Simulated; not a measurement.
# A point defect in GaN

Level of theory: DFT PBE, scalar-relativistic, plane waves, PAW. Run with 420 eV cutoff, 2×2×2 k-mesh, shifted by half a step, Gaussian smearing of 0.01 eV, collinear spin in charge 0 alone.

Host crystal, relaxed:

```
Ga N
1.0
     0.00000    2.27424    2.27424
     2.27424    0.00000    2.27424
     2.27424    2.27424    0.00000
Ga N
1 1
Direct
  0.00000 0.00000 0.00000
  0.75000 0.75000 0.75000
```

Supercell of 32 atoms, rows in host cell vectors: 1 1 1; 1 -3 1; 1 1 -3. Atoms relax at the host's cell, keeping the symmetry that the supercell leaves at the site. The cell is small, so energies carry finite-size errors of tenths of an eV. The host's Kohn–Sham gap is 1.54 eV. Atoms are taken from and returned to the elements' standard states. Charged cells are corrected for image charges with the computed static dielectric tensor (mean 11.0) and aligned with the host's potential at far atoms (alignment terms reach 0.26 eV; the program doubts the alignment in some charges, where it is up to 0.26 eV). No band-filling term is added, and the Fermi level counts from the host's valence band top.

The defect is a foreign atom on a N site at (0.750, 0.750, 0.750) of the host cell.

| charge | E_f at the valence band top (eV) | over the neutral state (eV) | moment (μB) | largest move (Å) | atoms near the site |
| --- | --- | --- | --- | --- | --- |
| +1 | -3.42 | -2.64 | 0.00 | 0.08 | 4 Ga at 2.05 Å |
| 0 | -0.77 | 0.00 | 0.50 | 0.07 | 4 Ga at 2.04 Å |
| -1 | 2.22 | 2.99 | 0.00 | 0.05 | 4 Ga at 2.02 Å |

Among the charges computed the stable one is +1 at the valence band top and stays so across the gap. In charge 0, -1 the extra carrier would gain by moving to a band edge of the host, so it isn't bound in the gap. In charge 0 the cell has partly filled bands: a level of the defect may be part filled, the carrier may sit in the host's bands, or levels may cross between the k points, so transitions that involve it are doubtful. Fractional moments come from partly filled bands of the small cell.

Task: Which element is it? Judge by the nearest distance in charge 0 and covalent radii.
A. O
B. Cr
C. Cd
D. Ti
E. Tl

Result: A. The nearest neighbour is Ga at 2.04 Å, and the summed covalent radii with Ga are 2.66 Å for Cd, 2.61 Å for Cr, 1.88 Å for O, 2.82 Å for Ti, 2.67 Å for Tl, so O fits best. Bonds can miss such sums by a tenth of an ångström or more.

This zinc-blende form isn't the usual stable structure of the compound.

Run times: 7 of the runs behind this (inputs of 2 to 32 atoms) took 4 to 39 s of wall time each (median 15 s), on 1 to 4 threads of Arm Neoverse V2 (where recorded). For example: PBE single point, 6 s on 4 threads; PBE relaxation (3 runs), 11 to 26 s each on 4 threads. Each time covers all that its run computed. Some machines were shared with other jobs. The program was a development build.
